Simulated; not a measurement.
YbSi₂: computed DOS

```cif
data_structure
_symmetry_space_group_name_H-M 'P 1'
_symmetry_Int_Tables_number 1
_cell_length_a 3.7619
_cell_length_b 3.7619
_cell_length_c 4.0920
_cell_angle_alpha 90.000
_cell_angle_beta 90.000
_cell_angle_gamma 120.000
_cell_volume 50.15
loop_
_atom_site_label
_atom_site_type_symbol
_atom_site_fract_x
_atom_site_fract_y
_atom_site_fract_z
_atom_site_occupancy
Yb1 Yb 0.00000 0.00000 0.00000 1
Si1 Si 0.33333 0.66667 0.50000 1
Si2 Si 0.66667 0.33333 0.50000 1
```

The runs use the primitive cell with vectors (3.762, 0.000, 0.000), (-1.881, 3.258, 0.000), (0.000, 0.000, 4.092) Å, to which the k mesh refers.

Conventional cell: a = 3.762 Å, b = 3.762 Å, c = 4.092 Å, α = 90.00°, β = 90.00°, γ = 120.00°. Around Yb (atom 1) lie 12 Si at 2.98 Å. Si (atom 2) has 3 Si at 2.17 Å as nearest neighbours.

The cell comes from COD entry 1541295, which wasn't checked; take it as a given geometry.

Where the f shell is localised, expect the real compound to differ from this run without U.

Spin–orbit coupling is left out, though it moves levels of the heavy atoms by tenths of an eV or more.

The calculation used an electronic-structure code, DFT, PBE, all-electron LAPW, scalar-relativistic.

Settings: a Γ-centred 13×13×10 k mesh, Fermi–Dirac smearing of 0.03 eV, basis error target 1 meV/atom, no spin polarisation.

**Question.** Where is the centre of the filled Yb 4f states between -14 eV and the top of the filled states?

**Answer.** -0.77 eV from the Fermi level.

**Question.** Tabulate the density of states.

**Answer.** States per eV and cell, averaged over 0.6 eV, from -9.4 to 1.8 eV, with energies (bin centres) from the Fermi level; empty bins are left out. The partial columns, the largest 5 alone, are projections on Löwdin-orthogonalised atomic shells (those that the program's projection atoms carry: the occupied ones and, for some elements, an empty d or f shell; other empty shells have no column), summed over atoms of an element. Weights on diffuse s and p shells depend on that basis and aren't pure angular character.
| E (eV) | total | Yb 4f | Si 3p | Yb 5d | Si 3s | Yb 6s |
| --- | --- | --- | --- | --- | --- | --- |
| -9.2 | 0.37 | 0.00 | 0.16 | 0.06 | 0.14 | 0.00 |
| -8.6 | 0.77 | 0.00 | 0.36 | 0.10 | 0.28 | 0.01 |
| -8.0 | 0.53 | 0.00 | 0.26 | 0.06 | 0.18 | 0.00 |
| -7.4 | 0.40 | 0.00 | 0.21 | 0.05 | 0.13 | 0.00 |
| -6.8 | 0.42 | 0.00 | 0.25 | 0.05 | 0.10 | 0.01 |
| -6.2 | 0.72 | 0.00 | 0.49 | 0.08 | 0.09 | 0.03 |
| -5.6 | 0.95 | 0.01 | 0.72 | 0.09 | 0.07 | 0.03 |
| -5.0 | 1.33 | 0.01 | 1.02 | 0.14 | 0.07 | 0.05 |
| -4.4 | 1.32 | 0.02 | 1.07 | 0.13 | 0.04 | 0.04 |
| -3.8 | 1.35 | 0.02 | 1.07 | 0.16 | 0.02 | 0.05 |
| -3.2 | 1.66 | 0.02 | 1.23 | 0.33 | 0.01 | 0.03 |
| -2.6 | 0.67 | 0.01 | 0.39 | 0.24 | 0.00 | 0.01 |
| -2.0 | 0.94 | 0.05 | 0.39 | 0.42 | 0.04 | 0.01 |
| -1.4 | 1.65 | 0.57 | 0.40 | 0.54 | 0.07 | 0.02 |
| -0.8 | 22.27 | 21.32 | 0.38 | 0.39 | 0.07 | 0.03 |
| -0.2 | 1.46 | 0.75 | 0.26 | 0.34 | 0.05 | 0.01 |
| 0.4 | 1.54 | 0.27 | 0.52 | 0.39 | 0.21 | 0.03 |
| 1.0 | 1.31 | 0.11 | 0.45 | 0.38 | 0.18 | 0.07 |
| 1.6 | 1.32 | 0.05 | 0.39 | 0.38 | 0.17 | 0.18 |

Time and hardware: the run behind this (3 atoms in its input) took 62 s of wall time on one thread (processor not recorded). The program was a development build.
